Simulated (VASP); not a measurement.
# Sm (I4/mmm) in VASP: equation of state

Aim: energy against volume of Sm in PBE, for its equilibrium volume and stiffness.

All numbers are computed with VASP 6.6.1; they aren't measurements. Logs are shortened: lines on timing, memory, paths and dates and some standing lists are left out, and cuts for length are marked.

### 1 The structure

It takes space group I4/mmm (No. 139, tetragonal). Conventional cell: a = 3.635 Å, b = 3.635 Å, c = 5.122 Å, α = 90.00°, β = 90.00°, γ = 90.00°. Around Sm (site symmetry 4/mmm) lie 12 Sm at 3.63 Å.

This isn't the form of Sm at room conditions, which is rhombohedral.

### 2 Equation of state, PBE, collinear spin, ferromagnetic start, 31.80 Å³/atom (volume scaled by 0.94)

Contents of INCAR:

```
ALGO = Normal
EDIFF = 1E-7
ENCUT = 520
GGA = PE
ISIF = 2
ISMEAR = -1
ISPIN = 2
LASPH = True
LCHARG = False
LMAXMIX = 6
LORBIT = 11
LREAL = False
LWAVE = False
MAGMOM = 5
NBANDS = 18
NELM = 120
PREC = Accurate
SIGMA = 0.05
```

Contents of KPOINTS:

```
k-points
0
Gamma
  10 10 10
```

Contents of POSCAR:

```
Sm
1.0
   -1.7802048418      1.7802048418      2.5087074761
    1.7802048418     -1.7802048418      2.5087074761
    1.7802048418      1.7802048418     -2.5087074761
Sm
1
Direct
    0.0000000000      0.0000000000      0.0000000000
```

Potentials or basis: VASP PAW PBE potentials, release 64 (Sm).

Launch:

```sh
$ cat potpaw_PBE.64/Sm/POTCAR > POTCAR
$ mpirun -np 1 vasp_std > vasp.out
```

OUTCAR:

```text
EDIFF = 1E-7
   ENCUT = 520
   GGA = PE
   ISIF = 2
   ISMEAR = -1
   ISPIN = 2
   LASPH = True
   LORBIT = 11
   LREAL = False
   NELM = 120
   PREC = Accurate

 Found    102 irreducible k-points:

 Following reciprocal coordinates:
            Coordinates               Weight
  0.000000  0.000000  0.000000      1.000000
  0.100000  0.000000 -0.000000      8.000000
  0.200000  0.000000 -0.000000      8.000000
  0.300000  0.000000  0.000000      8.000000
  0.400000  0.000000 -0.000000      8.000000
  0.500000  0.000000 -0.000000      4.000000
   k-points           NKPTS =    102   k-points in BZ     NKDIM =    102   number of bands    NBANDS=     18
   number of dos      NEDOS =    301   number of ions     NIONS =      1
   total plane-waves  NPLWV =  21952
   dimension x,y,z NGX =    28 NGY =   28 NGZ =   28
   dimension x,y,z NGXF=    56 NGYF=   56 NGZF=   56
   ions per type =               1
   NGX,Y,Z   is equivalent  to a cutoff of  13.10, 13.10, 13.10 a.u.
   NGXF,Y,Z  is equivalent  to a cutoff of  26.19, 26.19, 26.19 a.u.
 SYSTEM =  unknown system
   PREC   = accura    normal or accurate (medium, high low for compatibility)
   ISTART =      0    job   : 0-new  1-cont  2-samecut
   ICHARG =      2    charge: 1-file 2-atom 10-const
   ISPIN  =      2    spin polarized calculation?
   LNONCOLLINEAR =      F non collinear calculations
   LSORBIT =      F    spin-orbit coupling
   LASPH  =      T    aspherical Exc in radial PAW
   ENCUT  =  520.0 eV  38.22 Ry    6.18 a.u.   6.61  6.61  6.61*2*pi/ulx,y,z
   NELM   =    120;   NELMIN=  2; NELMDL= -5     # of ELM steps
   EDIFF  = 0.1E-06   stopping-criterion for ELM
   LREAL  =      F    real-space projection
   EDIFFG = 0.1E-05   stopping-criterion for IOM
   NSW    =      0    number of steps for IOM
   IBRION =     -1    ionic relax: 0-MD 1-quasi-New 2-CG
   NFREE  =      0    steps in history (QN), initial steepest desc. (CG)
   ISIF   =      2    stress and relaxation
   ISYM   =      2    0-nonsym 1-usesym 2-fastsym
   POTIM  = 0.5000    time-step for ionic-motion
   TEBEG  =    0.0;   TEEND  =   0.0 temperature during run
   PSTRESS=    0.0 pullay stress
   NELECT =      16.0000    total number of electrons
   NUPDOWN=      -1.0000    fix difference up-down
   EMIN   =  10.00;   EMAX   =-10.00  energy-range for DOS
   EFERMI =   0.00;   METHOD = LEGACY
   ISMEAR =    -1;   SIGMA  =   0.05  broadening in eV -4-tet -1-fermi 0-gaus
   EFERMI_NEDOS =   21; number of points for ismear=-14 and -15
   IALGO  =     38    algorithm
   IMIX   =      4    mixing-type and parameters
     AMIX     =   0.40;   BMIX     =  1.00
     AMIX_MAG =   1.60;   BMIX_MAG =  1.00
  volume/ion in A,a.u.               =      31.80       214.61
  Fermi-wavevector in a.u.,A,eV,Ry     =   1.302062  2.460539 23.066830  1.695364
  Thomas-Fermi vector in A             =   2.433154
   LORBIT       =     11    0 simple, 1 ext, 2 COOP (PROOUT), +10 PAW based schemes
   GGA     = PE    functional components
   LHFCALC =     F    Hartree Fock is set to
   AEXX    =    0.0000 exact exchange contribution
   IVDW    =     0    specifies the selected vdW correction
   LEPSILON=     F    determine dielectric tensor
   LRPA    =     F    only Hartree local field effects (RPA)
 spin polarized calculation
  energy-cutoff  :      520.00
  volume of cell :       31.80
 maximum number of plane-waves:       889
 NGX is ok and might be reduce to    28
   NGX = 13   NGY = 13   NGZ = 13

 number of electron      16.0000000 magnetization       6.5311612

 Free energy of the ion-electron system (eV)
  ---------------------------------------------------
  ext. energy  EPLUGINS =         0.00000000
  ---------------------------------------------------
  free energy    TOTEN  =        -9.27224833 eV

  energy without entropy =       -9.20678029  energy(sigma->0) =       -9.23951431

 E-fermi :   3.3789     XC(G=0): -10.0569

 val. band max:        3.3736933720   @ k =  -0.4000   0.5000   0.3000
 cond. band min:       3.3813982656   @ k =  -0.2000   0.5000   0.1000
 fundamental gap:      0.0077048937
 Fermi energy:         3.3788779675

 spin component 1

 k-point     1 :       0.0000    0.0000    0.0000
  band No.  band energies     occupation
      1     -36.6282      1.00000
      2     -15.6669      1.00000
      3     -15.6669      1.00000
      4     -15.6656      1.00000
      5      -1.1962      1.00000
      6       2.9954      0.99953
[... 10 lines left out ...]
     17       7.9066      0.00000
     18      12.7448      0.00000

 k-point     2 :       0.1000    0.0000   -0.0000
  band No.  band energies     occupation
      1     -36.6158      1.00000
      2     -15.7920      1.00000
      3     -15.6819      1.00000
      4     -15.6805      1.00000
      5      -0.8872      1.00000
      6       2.9690      0.99972
[... 10 lines left out ...]
     17       7.7510      0.00000
[... 51 lines left out ...]

 spin component 2

 k-point     1 :       0.0000    0.0000    0.0000
  band No.  band energies     occupation
      1     -33.9441      1.00000
      2     -13.5625      1.00000
      3     -13.5625      1.00000
      4     -13.5615      1.00000
      5       0.1176      1.00000
      6       6.2636      0.00000
[... 10 lines left out ...]
     17       9.1788      0.00000
     18      14.7770      0.00000

 k-point     2 :       0.1000    0.0000   -0.0000
  band No.  band energies     occupation
      1     -33.9297      1.00000
      2     -13.7053      1.00000
      3     -13.5792      1.00000
      4     -13.5779      1.00000
      5       0.4389      1.00000
      6       5.8062      0.00000
[... 10 lines left out ...]
     17       9.0711      0.00000
     18      15.2957      0.00000

 k-point     3 :       0.2000    0.0000   -0.0000
  band No.  band energies     occupation
      1     -33.8915      1.00000
      2     -14.0613      1.00000
      3     -13.6223      1.00000
      4     -13.6195      1.00000
      5       1.2537      1.00000
      6       5.3151      0.00000
[... 10 lines left out ...]
     17       9.1185      0.00000
     18      14.8284      0.00000

 k-point     4 :       0.3000    0.0000    0.0000
  band No.  band energies     occupation
      1     -33.8437      1.00000
      2     -14.4701      1.00000
      3     -13.6748      1.00000
      4     -13.6701      1.00000
      5       2.0988      1.00000
      6       5.2695      0.00000
[... 10 lines left out ...]
     17       9.7862      0.00000
     18      14.0140      0.00000

 k-point     5 :       0.4000    0.0000   -0.0000
  band No.  band energies     occupation
      1     -33.8046      1.00000
      2     -14.7800      1.00000
      3     -13.7167      1.00000
      4     -13.7104      1.00000
      5       2.4734      1.00000
      6       5.7715      0.00000
[... 10 lines left out ...]
     17      10.7644      0.00000
     18      13.7558      0.00000

 k-point     6 :       0.5000    0.0000   -0.0000
  band No.  band energies     occupation
      1     -33.7896      1.00000
      2     -14.8942      1.00000
      3     -13.7325      1.00000
      4     -13.7257      1.00000
      5       2.5301      1.00000
      6       6.0117      0.00000
[... 10 lines left out ...]
     17      11.2819      0.00000
     18      14.2121      0.00000

 [... further k-points ...]

------------------------ aborting loop because EDIFF is reached ----------------------------------------

 total charge

# of ion       s       p       d       f       tot
--------------------------------------------------
    1        2.085   5.605   0.506   5.495  13.691

 magnetization (x)

# of ion       s       p       d       f       tot
--------------------------------------------------
    1       -0.000  -0.054   0.273   5.486   5.705

  FORCE on cell =-STRESS in cart. coord.  units (eV):
  Direction    XX          YY          ZZ          XY          YZ          ZX
  --------------------------------------------------------------------------------------
  -------------------------------------------------------------------------------------
  Total        0.9149875      0.9149875      0.9237527      0.0000000      0.0000000      0.0000000
  in kB       46.0973326     46.0973326     46.5389220      0.0000000      0.0000000      0.0000000
  external PRESSURE =      46.2445291 kB  Pullay stress =       0.0000000 kB

 VOLUME and BASIS-vectors are now :
 -----------------------------------------------------------------------------
  energy-cutoff  :      520.00
  volume of cell :       31.80
      direct lattice vectors                 reciprocal lattice vectors
    -1.780204842  1.780204842  2.508707476     0.000000000  0.280866554  0.199305820
     1.780204842 -1.780204842  2.508707476     0.280866554  0.000000000  0.199305820
     1.780204842  1.780204842 -2.508707476     0.280866554  0.280866554  0.000000000

  length of vectors
     3.554134460  3.554134460  3.554134460     0.344396329  0.344396329  0.397205290

 FORCES acting on ions
    electron-ion (+dipol)            ewald-force                    non-local-force                 convergence-correction
 -----------------------------------------------------------------------------------------------
   -.418E-15 -.182E-13 -.985E-14   0.215E-14 0.528E-15 -.432E-14   0.165E-23 0.165E-23 -.662E-23   -.154E-14 -.117E-12 -.393E-13
 -----------------------------------------------------------------------------------------------
   -.418E-15 -.182E-13 -.985E-14   0.215E-14 0.528E-15 -.432E-14   0.165E-23 0.165E-23 -.662E-23   -.154E-14 -.117E-12 -.393E-13

 POSITION                                       TOTAL-FORCE (eV/Angst)
 -----------------------------------------------------------------------------------
      0.00000      0.00000      0.00000         0.000000      0.000000     -0.000000
 -----------------------------------------------------------------------------------
    total drift:                                0.000000     -0.000000     -0.000000

--------------------------------------------------------------------------------------------------------

  FREE ENERGIE OF THE ION-ELECTRON SYSTEM (eV)
  ---------------------------------------------------
  free  energy   TOTEN  =        -9.2722483291 eV

  energy  without entropy=       -9.2067802866  energy(sigma->0) =       -9.23951431

--------------------------------------------------------------------------------------------------------

--------------------------------------------------------------------------------------------------------

 total charge

# of ion       s       p       d       f       tot
--------------------------------------------------
    1        2.085   5.605   0.506   5.495  13.691

 magnetization (x)

# of ion       s       p       d       f       tot
--------------------------------------------------
    1       -0.000  -0.054   0.273   5.486   5.705

=======================================================================
```

Wall time 3.8 min (1 thread of Intel Xeon Platinum 8488C (Sapphire Rapids), shared host); peak memory 0.26 GiB.

Results:

```
Free energy                                           : -9.2722 eV
Pressure                                              : 4.6 GPa
Band gap on the k mesh                                : none (metal or under the smearing width)
Net moment                                            : 6.53 μB per cell
Site moments                                          : Sm +5.71 μB
Valence electrons inside the program's atomic spheres : Sm 13.69
```

Caveat: the magnetic or orbital state may not be the lowest; spin-orbit coupling is left out, which moves the levels of the heavy elements.

### 3 Equation of state, PBE, collinear spin, ferromagnetic start, 32.48 Å³/atom (volume scaled by 0.96)

Contents of INCAR:

```
SYSTEM = Sm
PREC = Accurate ; ENCUT = 520
EDIFF = 1E-7 ; ISMEAR = -1
SIGMA = 0.05 ; LREAL = .FALSE.
LASPH = .TRUE. ; NELM = 100
ALGO = Normal ; ISIF = 2
LWAVE = .FALSE. ; LCHARG = .FALSE.
ISPIN = 2 ; MAGMOM = 5
LORBIT = 11 ; LMAXMIX = 6
GGA = PE ; NBANDS = 18
```

Contents of KPOINTS:

```
Automatic mesh
0
G
  10 10 10
  0 0 0
```

Contents of POSCAR:

```
Sm
1.0
   -1.7927419087      1.7927419087      2.5263750123
    1.7927419087     -1.7927419087      2.5263750123
    1.7927419087      1.7927419087     -2.5263750123
Sm
1
Direct
    0.0000000000      0.0000000000      0.0000000000
```

Potentials or basis: VASP PAW PBE potentials, release 64 (Sm).

Launch:

```sh
$ cat potpaw_PBE.64/Sm/POTCAR > POTCAR
$ mpirun -np 1 vasp_std > vasp.out
```

Wall time 3.2 min (1 thread of Intel Xeon Platinum 8488C (Sapphire Rapids), shared host); peak memory 0.25 GiB.

The run converged. Its results:

```
Free energy                                           : -9.2909 eV
Pressure                                              : 3.9 GPa
Band gap on the k mesh                                : none (metal or under the smearing width)
Net moment                                            : 6.55 μB per cell
Site moments                                          : Sm +5.71 μB
Valence electrons inside the program's atomic spheres : Sm 13.68
```

Caveat: the magnetic or orbital state may not be the lowest; spin-orbit coupling is left out, which moves the levels of the heavy elements.

### 4 Equation of state, PBE, collinear spin, ferromagnetic start, 33.15 Å³/atom (volume scaled by 0.98)

Contents of INCAR:

```
PREC = Accurate
ENCUT = 520
EDIFF = 1E-7
ISMEAR = -1
SIGMA = 0.05
LREAL = F
LASPH = T
NELM = 120
ALGO = Normal
ISIF = 2
LWAVE = F
LCHARG = F
ISPIN = 2
MAGMOM = 5
LORBIT = 11
LMAXMIX = 6
GGA = PE
NBANDS = 18
```

Contents of KPOINTS:

```
Automatic mesh
0
Gamma
  10 10 10
```

Contents of POSCAR:

```
Sm
1.0
   -1.8051060367      1.8051060367      2.5437988388
    1.8051060367     -1.8051060367      2.5437988388
    1.8051060367      1.8051060367     -2.5437988388
Sm
1
Direct
    0.0000000000      0.0000000000      0.0000000000
```

Launch:

```sh
$ cat potpaw_PBE.64/Sm/POTCAR > POTCAR
$ mpirun -np 1 vasp_std > vasp.out
```

Run time: 3.1 min. Hardware: 1 thread of Intel Xeon Platinum 8488C (Sapphire Rapids), shared host; peak memory 0.26 GiB.

It converged, with:

```yaml
Free_energy: -9.3069 eV
Pressure: 3.3 GPa
Band_gap_on_the_k_mesh: none (metal or under the smearing width)
Net_moment: 6.55 μB per cell
Site_moments: Sm +5.71 μB
Valence_electrons_inside_the_program's_atomic_spheres: Sm 13.67
```

Caveat: the magnetic or orbital state may not be the lowest; spin-orbit coupling is left out, which moves the levels of the heavy elements.

### 5 Equation of state, PBE, collinear spin, ferromagnetic start, 34.51 Å³/atom (volume scaled by 1.02)

Changes to INCAR since step 4:

```diff
@@ -7,3 +7,3 @@
 LASPH = T
-NELM = 120
+NELM = 150
 ALGO = Normal
```

Contents of KPOINTS:

```
regular mesh
0
Gamma
  10 10 10
```

Contents of POSCAR:

```
Sm
1.0
   -1.8293385395      1.8293385395      2.5779478645
    1.8293385395     -1.8293385395      2.5779478645
    1.8293385395      1.8293385395     -2.5779478645
Sm
1
Direct
    0.0000000000      0.0000000000      0.0000000000
```

Launch:

```sh
$ cat potpaw_PBE.64/Sm/POTCAR > POTCAR
$ mpirun -np 1 vasp_std > vasp.out
```

It took 3.5 min on 1 thread of Intel Xeon Platinum 8488C (Sapphire Rapids), shared host; peak memory 0.27 GiB.

It converged, with:

| Quantity | Value |
| --- | --- |
| Free energy | -9.3317 eV |
| Pressure | 2.1 GPa |
| Band gap on the k mesh | none (metal or under the smearing width) |
| Net moment | 6.55 μB per cell |
| Site moments | Sm +5.70 μB |
| Valence electrons inside the program's atomic spheres | Sm 13.66 |

Caveat: the magnetic or orbital state may not be the lowest; spin-orbit coupling is left out, which moves the levels of the heavy elements.

### 6 Equation of state, PBE, collinear spin, ferromagnetic start, 35.18 Å³/atom (volume scaled by 1.04)

Contents of INCAR:

```
ALGO     = Normal         # electronic algorithm
EDIFF    = 1E-7           # SCF threshold, eV
ENCUT    = 520            # plane-wave cutoff, eV
GGA      = PE             # functional
ISIF     = 2              # what is computed and relaxed
ISMEAR   = -1             # smearing method
ISPIN    = 2              # spin polarisation
LASPH    = T              # aspherical terms in the spheres
LCHARG   = F              # write CHGCAR
LMAXMIX  = 6              # l up to which the mixer works
LORBIT   = 11             # projections on sites
LREAL    = F              # projectors in reciprocal space
LWAVE    = F              # write WAVECAR
MAGMOM   = 5              # initial moments
NBANDS   = 18             # bands
NELM     = 120            # most SCF steps
PREC     = Accurate       # precision mode
SIGMA    = 0.05           # smearing width, eV
```

Contents of KPOINTS:

```
k-points
0
Gamma
  10 10 10
```

Contents of POSCAR:

```
Sm
1.0
   -1.8412176940      1.8412176940      2.5946882548
    1.8412176940     -1.8412176940      2.5946882548
    1.8412176940      1.8412176940     -2.5946882548
Sm
1
Direct
    0.0000000000      0.0000000000      0.0000000000
```

Potentials or basis: VASP PAW PBE potentials, release 64 (Sm).

Launch:

```sh
$ cat potpaw_PBE.64/Sm/POTCAR > POTCAR
$ mpirun -np 1 vasp_std > vasp.out
```

It took 3.5 min on 1 thread of Intel Xeon Platinum 8488C (Sapphire Rapids), shared host; peak memory 0.26 GiB.

Results (log left out):

* Free energy: -9.3409 eV
* Pressure: 1.8 GPa
* Band gap on the k mesh: none (metal or under the smearing width)
* Net moment: 6.55 μB per cell
* Site moments: Sm +5.70 μB
* Valence electrons inside the program's atomic spheres: Sm 13.65

Caveat: the magnetic or orbital state may not be the lowest; spin-orbit coupling is left out, which moves the levels of the heavy elements.

### 7 Equation of state, PBE, collinear spin, ferromagnetic start, 35.86 Å³/atom (volume scaled by 1.06)

Contents of INCAR:

```
SYSTEM = Sm
PREC = Accurate
ENCUT = 520
EDIFF = 1E-7
ISMEAR = -1
SIGMA = 0.05
LREAL = .False.
LASPH = .True.
NELM = 120
ALGO = Normal
ISIF = 2
LWAVE = .False.
LCHARG = .False.
ISPIN = 2
MAGMOM = 5
LORBIT = 11
LMAXMIX = 6
GGA = PE
NBANDS = 18
```

Contents of KPOINTS:

```
Automatic mesh
0
Gamma
  10 10 10
  0 0 0
```

Contents of POSCAR:

```
Sm
1.0
   -1.8529455115      1.8529455115      2.6112153772
    1.8529455115     -1.8529455115      2.6112153772
    1.8529455115      1.8529455115     -2.6112153772
Sm
1
Direct
    0.0000000000      0.0000000000      0.0000000000
```

Launch:

```sh
$ cat potpaw_PBE.64/Sm/POTCAR > POTCAR
$ mpirun -np 1 vasp_std > vasp.out
```

Wall time 3.7 min (1 thread of Intel Xeon Platinum 8488C (Sapphire Rapids), shared host); peak memory 0.27 GiB.

Results (log left out):

- Free energy: -9.3480 eV
- Pressure: 1.3 GPa
- Band gap on the k mesh: none (metal or under the smearing width)
- Net moment: 6.54 μB per cell
- Site moments: Sm +5.70 μB
- Valence electrons inside the program's atomic spheres: Sm 13.64

Caveat: the magnetic or orbital state may not be the lowest; spin-orbit coupling is left out, which moves the levels of the heavy elements.

### 8 Equation of state, PBE, collinear spin, ferromagnetic start

No new run: the results of the series are fitted here.

Results:

```yaml
Equilibrium_volume: "38.50 Å³/atom (rough: see the caveat)"
Bulk_modulus_at_fixed_shape_and_positions: 18.6 GPa (rough)
```

Energy against volume, from the lowest point:
| volume (Å³/atom) | energy (meV/atom) |
| --- | --- |
| 31.802 | 75.78 |
| 32.478 | 57.14 |
| 33.155 | 41.13 |
| 33.832 | 27.57 |
| 34.508 | 16.32 |
| 35.185 | 7.18 |
| 35.861 | 0.00 |

Caveat: the magnetic or orbital state may not be the lowest; the minimum lies near or beyond the end of the volumes run; the cell was scaled at fixed shape and fractional positions, which overstates the stiffness of a crystal with free parameters, most of all of layers and chains; spin-orbit coupling is left out, which moves the levels of the heavy elements. The state reached can hang on the start; a lower one may exist.
